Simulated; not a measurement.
# GaAgS2 (Cc): notebook

Aim: see how the results for GaAgS2 move with the level of theory and the settings. Levels: PBE+D4+U, r2SCAN+U. Tasks: electric field gradients, electrostatic potential.

All numbers are computed with an electronic-structure code; they aren't measurements. Logs are shortened: lines on timing, memory, paths and dates and some standing lists are left out, and cuts for length are marked.

### 1 The structure

It takes space group Cc (No. 9, monoclinic). The conventional cell has a = 8.133 Å, b = 8.134 Å, c = 6.595 Å, α = 90.00°, β = 127.99°, γ = 90.00°. Ag (site symmetry 1) is surrounded by 4 S at 2.55 to 2.56 Å. Ga (site symmetry 1) has 4 S at 2.29 Å as nearest neighbours. Around S (site symmetry 1) lie 2 Ga at 2.29 Å and 2 Ag at 2.55 to 2.56 Å. Around S (site symmetry 1) lie 2 Ga at 2.29 Å and 2 Ag at 2.55 Å.

The cell comes from a database or a generator and needn't be the stable form of this composition.

### 2 Electric field gradients, PBE+D4+U

input.yaml

```yaml
crystal:
  lattice:
    - [4.0664465683, -4.0671056232, 0.0]
    - [4.0664465683, 4.0671056232, 0.0]
    - [-4.0592258432, 0.0, 5.1972312823]
  atoms:
    - { symbol: Ag, position: [0.11816597, 0.87225144, 0.50603869] }
    - { symbol: Ag, position: [0.87225144, 0.11816597, 0.00603869] }
    - { symbol: Ga, position: [0.61873431, 0.36927671, 0.50626665] }
    - { symbol: Ga, position: [0.36927671, 0.61873431, 0.00626665] }
    - { symbol: S, position: [0.70397997, 0.99457452, 0.25485519] }
    - { symbol: S, position: [0.49608025, 0.28293683, 0.75783846] }
    - { symbol: S, position: [0.99457452, 0.70397997, 0.75485519] }
    - { symbol: S, position: [0.28293683, 0.49608025, 0.25783846] }
hamiltonian:
  xc: pbe
  pseudopotentials: { kind: paw }
  dispersion: d4
  hubbard:
    sites: [{ species: Ag, l: d, u_eff: 8.0 }]
    projectors: all-electron-ortho-atomic
kpoints:
  mp_grid: { grid: [5, 5, 5] }
scf:
  occupations: { method: fermi_dirac, width: 0.025 }
output:
  forces: true
  stress: true
  eigenvalues: true
  efg: {}
```

Potentials or basis: built-in PAW.

Run with:

```
> dft run input.yaml --threads 4 --pin off --max-ram 10240MiB --backend cpu --events-out ev --progress --plain --runs-dir out
```

Log:

```text
Warning: RAYON_NUM_THREADS=4 ignored (pool sized by the plan → 4); use --threads N
Ag: projections on atomic orbitals take those of the free atom [Ar 3d10] 4s2 4p6 4d10 5s1, of charge +0.00 (hamiltonian.pseudopotentials.projection_atoms); the dataset's partial waves leave at most 1.2e-5 of an orbital's norm unspanned inside its sphere
Ga: projections on atomic orbitals take those of the free atom [Ar] 3d10 4s2 4p1, of charge +0.00 (hamiltonian.pseudopotentials.projection_atoms); the dataset's partial waves leave at most 1.1e-6 of an orbital's norm unspanned inside its sphere
S: projections on atomic orbitals take those of the free atom [Ne] 3s2 3p4, of charge +0.00 (hamiltonian.pseudopotentials.projection_atoms); the dataset's partial waves leave at most 1.6e-7 of an orbital's norm unspanned inside its sphere
Ag: output.efg is read without spin–orbit coupling, which moves field gradients at and beside such atoms by some per cent and up to a factor of two; PAW files take it under magnetization.noncollinear and magnetization.spin_orbit
Engine: dft, x86_64-unknown-linux-gnu
Pseudopotentials: kind: paw
Pseudopotential: Ag, paw, valence charge 19, recommended cutoff 420 eV (normal), Ag.paw
Pseudopotential: Ga, paw, valence charge 13, recommended cutoff 420 eV (normal), Ga.paw
Pseudopotential: S, paw, valence charge 6, recommended cutoff 420 eV (normal), S.paw
Functional definition: PBE
  parameter kappa = 0.804
  parameter beta = 0.06672455060314922
  exchange = pbe_x(kappa = kappa, mu = beta*pi^2/3)
  correlation = pbe_c(beta = beta)
Crystal: 8 atoms, lattice volume = 171.911 Å³
Basis set: ecut = 420 eV, 3337 PW (Γ), exchange–correlation on 80×80×90 points (8 copies of the dense FFT grid, shifted against one another)
Bands: 53, of which v1, the nominal top of the filled ones, is band 44 counted from 1 (43 counted from 0)
Symmetry: 2 space group operations
Space group: Cc (ITA 9), of the structure as read, at distance tolerance 5.6e-5 Å
k-points: 39 of 125 (time reversal used)
Non-local potential: Ag, projectors of the file, l = 0: 3, l = 1: 2, l = 2: 2, l = 3: 1
Non-local potential: Ga, projectors of the file, l = 0: 2, l = 1: 2, l = 2: 3, l = 3: 1
Non-local potential: S, projectors of the file, l = 0: 2, l = 1: 2, l = 2: 2
PAW form: soft (Blöchl's): semilocal exchange-correlation on the pseudo side does not see the compensation charge
PAW one-centre angular grid: Ag, 590 points (default); XC on 64 Gauss nodes
PAW one-centre angular grid: Ga, 590 points (default); XC on 64 Gauss nodes
PAW one-centre angular grid: S, 110 points (default); XC on 64 Gauss nodes
Initial density: superposition of atomic densities (chi_scale 0.1, normalization cell, long waves of neutral atoms under a Hubbard term (reshape's long-wave potential 0.00 eV rms, cloud 2.50 Å wide))
Initial wavefunctions: pseudopotential atomic-orbital guess
Functional: x = pbe(κ = 0.804, μ = 0.2195149727645171), c = pbe(β = 0.06672455060314922)
iter 1 solved again at ethr=1.64e-3 eV; its pass at ethr=3.10e-3 eV (dr2=1.44e0 eV) is discarded
SCF iter   1: F=—  HF=-26362.173176 eV  |F-HF|=—  |Δ(HF+E_count)|=         —  Δρ=3.57e-2  dr2=1.45e0  ethr=1.64e-3  ⟨swp⟩=1.0  Hψ=9373  notcnv=0
preconditioner: auto → Resta (q_TF=auto, 2.440 Å⁻¹)  ε∞=4.3  [insulator: Δε(μ)=1.802 eV  Ē_g=13.176 eV  σ=0.025 eV  W_gap=1.00  n_scr=36 (ndim 8)  ℏωp=24.0 eV  f_vac=0.002  D(μ)=0.00/eV (n_scr^D=0)  ε∞_Penn≈4.3]
SCF iter   2: F=—  HF=-26361.882288 eV  |F-HF|=—  |Δ(HF+E_count)|=   2.91e-1  Δρ=1.82e-2  dr2=3.85e-1  ethr=1.64e-3  ⟨swp⟩=3.1  Hψ=3278  notcnv=0
SCF iter   3: F=—  HF=-26361.833971 eV  |F-HF|=—  |Δ(HF+E_count)|=   4.83e-2  Δρ=4.37e-3  dr2=3.36e-2  ethr=4.37e-4  ⟨swp⟩=2.0  Hψ=2580  notcnv=0  defer=150
SCF iter   4: F=—  HF=-26361.835755 eV  |F-HF|=—  |Δ(HF+E_count)|=   1.78e-3  Δρ=1.60e-3  dr2=3.90e-3  ethr=3.81e-5  ⟨swp⟩=2.0  Hψ=3522  notcnv=0  defer=150
SCF iter   5: F=—  HF=-26361.838563 eV  |F-HF|=—  |Δ(HF+E_count)|=   2.81e-3  Δρ=5.77e-4  dr2=7.02e-4  ethr=4.43e-6  ⟨swp⟩=2.0  Hψ=3522  notcnv=0  defer=150
SCF iter   6: F=—  HF=-26361.838996 eV  |F-HF|=—  |Δ(HF+E_count)|=   4.33e-4  Δρ=2.94e-4  dr2=1.20e-4  ethr=7.97e-7  ⟨swp⟩=2.0  Hψ=3346  notcnv=0  defer=150
SCF iter   7: F=—  HF=-26361.839151 eV  |F-HF|=—  |Δ(HF+E_count)|=   1.55e-4  Δρ=6.68e-5  dr2=6.83e-6  ethr=1.37e-7  ⟨swp⟩=2.0  Hψ=3321  notcnv=0  defer=150
SCF iter   8: F=—  HF=-26361.839265 eV  |F-HF|=—  |Δ(HF+E_count)|=   1.13e-4  Δρ=9.66e-6  dr2=1.59e-7  ethr=7.76e-9  ⟨swp⟩=2.0  Hψ=2931  notcnv=0  defer=150
SCF iter   9: F=-26361.839265 eV  HF=-26361.839265 eV  |F-HF|=1.96e-8  |Δ(HF+E_count)|=   5.15e-7  Δρ=2.33e-6  dr2=1.00e-8  ethr=1.14e-10  ⟨swp⟩=9.2  Hψ=9153  notcnv=0
SCF 1 converged in 9 iterations: F = -26361.839265 eV  dr2 = 1.00e-8
SCF converged after 9 iterations
Free energy (F): -26361.839265 eV
Harris-Foulkes:  -26361.839265 eV  (|F-HF|=1.96e-8)
Internal energy: -26361.839265 eV  (E = F + TS)
E sigma→0 (E₀):  -26361.839265 eV
Fermi energy:    7.532390 eV
--- Per-component energies (eV) ---
  E_band       = -966.249729
  E_kinetic    = 1719.014642
  E_local      = -11343.743960  (includes V_loc(G=0)·N_el)
  E_nonlocal   = 1133.255568
  E_hartree    = 5109.575072
  E_xc         = -894.066492
  E_vxc        = -932.623724  (∫ρ·V_xc dr)
  E_hubbard    = 0.492625  (on-site DFT+U / exact-exchange correction)
  E_vhub       = -78.518752  (the Hubbard potential's part of the band-sum identity)
  E_paw        = -14193.980833  (= ΣΔE_a)
  E_vpaw       = -1682.783961  (= ΣTr[D̂ρ^β])
  E_aug_tail   = 0.000391  (compensation charges beyond the density's cutoff)
  E_ewald      = -7889.371626
  E_disp       = -3.014652  (pairwise vdW)
  E_smearing   = -0.000000  (= −TS)
  E_closure    = -0.000000  (closes the sum)
  Σ components = -26361.839265   (vs F -26361.839265, Δ=0.00e0)
--- Forces (eV/Å), atoms counted from 1 ---
  atom   1  Ag    -0.00609924    -0.00393007     0.00431265
  atom   2  Ag    -0.00609924     0.00393007     0.00431265
  atom   3  Ga     0.00198605     0.00255569     0.00198044
  atom   4  Ga     0.00198605    -0.00255569     0.00198044
  atom   5  S     -0.09837984     0.10003708    -0.00188732
  atom   6  S      0.10249195     0.10714740    -0.00440578
  atom   7  S     -0.09837984    -0.10003708    -0.00188732
  atom   8  S      0.10249195    -0.10714740    -0.00440578
  max |Σ_I F_I| component: 2.17e-6 eV/Å
--- Stress (GPa, compression-positive) ---
        0.614907       0.000000       0.028919
        0.000000       0.634707       0.000000
        0.028919       0.000000       0.304424
  P = ⅓ Tr σ = 0.5180 GPa (5.180 kbar)
--- PAW observables at the nuclei: V_zz in 10²¹ V/m², potentials from the cell's mean, atoms counted from 1 ---
  atom   1  Ag V_zz =    +5.177330   η = 0.0168   by run symmetry: allowed
            electrostatic potential = -7474.975496 V   contact ρ = none
  atom   2  Ag V_zz =    +5.177330   η = 0.0168   by run symmetry: allowed
            electrostatic potential = -7474.975496 V   contact ρ = none
  atom   3  Ga V_zz =    -0.086393   η = 0.4189   by run symmetry: allowed
            electrostatic potential = -4129.784230 V   contact ρ = none
  atom   4  Ga V_zz =    -0.086393   η = 0.4189   by run symmetry: allowed
            electrostatic potential = -4129.784230 V   contact ρ = none
  atom   5  S  V_zz =    -8.744585   η = 0.8505   by run symmetry: allowed
            electrostatic potential = -1633.491253 V   contact ρ = none
  atom   6  S  V_zz =    -8.636384   η = 0.8739   by run symmetry: allowed
            electrostatic potential = -1633.487416 V   contact ρ = none
  atom   7  S  V_zz =    -8.744585   η = 0.8505   by run symmetry: allowed
            electrostatic potential = -1633.491253 V   contact ρ = none
  atom   8  S  V_zz =    -8.636384   η = 0.8739   by run symmetry: allowed
            electrostatic potential = -1633.487416 V   contact ρ = none
--- Band table (eV; the first three rows and the last of 39) ---
  k-point 0: bands = ["-82.5949", "-82.5949", "-46.1536", "-46.1520", "-46.1189", "-46.1187", "-46.1181", "-46.1178", "-7.7950", "-7.7889", "-7.7889", "-7.5974", "-7.5795", "-7.5795", "-7.5133", "-7.5048", "-7.4974", "-7.4839", "-6.5687", "-4.9507", "-4.9503", "-4.9142", "-0.4238", "0.3444", "0.4713", "0.4721", "0.4734", "0.7472", "0.7877", "0.8998", "0.9196", "0.9234", "0.9338", "2.0971", "3.1889", "3.1897", "3.8061", "4.0681", "4.4584", "4.9863", "4.9878", "6.4482", "6.4499", "6.7143", "8.3493", "10.0568", "10.7136", "11.9194", "12.2049", "12.2066", "12.8483", "12.8963", "12.9161"]
  k-point 1: bands = ["-82.5949", "-82.5949", "-46.1534", "-46.1521", "-46.1190", "-46.1188", "-46.1180", "-46.1178", "-7.7906", "-7.7906", "-7.7826", "-7.6285", "-7.5764", "-7.5764", "-7.5151", "-7.5023", "-7.4998", "-7.4835", "-6.4273", "-5.1099", "-4.9568", "-4.9566", "-0.3641", "0.3515", "0.4846", "0.4850", "0.5689", "0.6266", "0.7922", "0.8590", "0.8597", "0.9386", "0.9637", "2.0304", "3.3326", "3.3333", "3.8380", "4.0028", "4.8269", "5.1635", "5.1654", "6.0026", "6.1974", "6.1993", "9.2339", "10.3329", "10.7956", "11.2203", "11.4712", "11.4746", "12.3225", "13.1884", "13.3107"]
  k-point 2: bands = ["-82.5949", "-82.5949", "-46.1530", "-46.1525", "-46.1190", "-46.1189", "-46.1178", "-46.1178", "-7.7932", "-7.7932", "-7.7465", "-7.6907", "-7.5713", "-7.5713", "-7.5146", "-7.5098", "-7.4919", "-7.4858", "-6.0566", "-5.5648", "-4.9669", "-4.9668", "-0.1605", "0.1594", "0.4823", "0.5480", "0.5483", "0.6219", "0.7141", "0.7143", "0.8038", "0.8939", "1.4012", "1.8134", "3.6612", "3.6615", "3.8495", "4.1282", "5.1687", "5.2873", "5.2903", "5.3384", "5.9106", "5.9119", "10.1956", "10.4977", "10.6022", "10.6024", "10.9296", "11.0616", "11.9761", "12.6469", "14.1600"]
  k-point 38: bands = ["-82.5950", "-82.5949", "-46.1529", "-46.1527", "-46.1186", "-46.1185", "-46.1182", "-46.1181", "-7.7964", "-7.7957", "-7.7219", "-7.7024", "-7.5893", "-7.5866", "-7.5040", "-7.5027", "-7.4938", "-7.4919", "-5.8243", "-5.6891", "-5.0194", "-4.9967", "0.1392", "0.1588", "0.4350", "0.4391", "0.5867", "0.5916", "0.7642", "0.7871", "0.8312", "0.8715", "1.1884", "1.5768", "2.9794", "2.9999", "4.1673", "4.3262", "5.0162", "5.2652", "5.7819", "5.8891", "6.0947", "6.2482", "9.6139", "9.8781", "11.2679", "11.3354", "12.1901", "12.3848", "13.1774", "13.2114", "13.4909"]
Occupation matrices written to <dir>
```

Wall time 20 s (4 threads of AMD EPYC 7R43 (Zen 3), shared host); peak memory 0.85 GiB.

What came out:

```
Free energy            : -26361.8393 eV
Pressure               : 0.5 GPa
Largest force          : 0.148 eV/Å
Band gap on the k mesh : 1.64 eV, direct
```

Forces on the atoms (eV/Å):
```
Ag  -0.006 -0.004  0.004
Ag  -0.006  0.004  0.004
Ga   0.002  0.003  0.002
Ga   0.002 -0.003  0.002
S   -0.098  0.100 -0.002
S    0.102  0.107 -0.004
S   -0.098 -0.100 -0.002
S    0.102 -0.107 -0.004
```

Eigenvalues of the final occupation matrices:
```tsv
site	spin	trace	eigenvalues
site 1	1	4.97	0.99 0.99 0.99 1.00 1.00
site 2	1	4.97	0.99 0.99 0.99 1.00 1.00
```

Caveat: odd divisions of the mesh miss points on the zone boundary, where band edges often lie, so the gap on the mesh can be too wide.

(Part 1 of 2 ends here.)
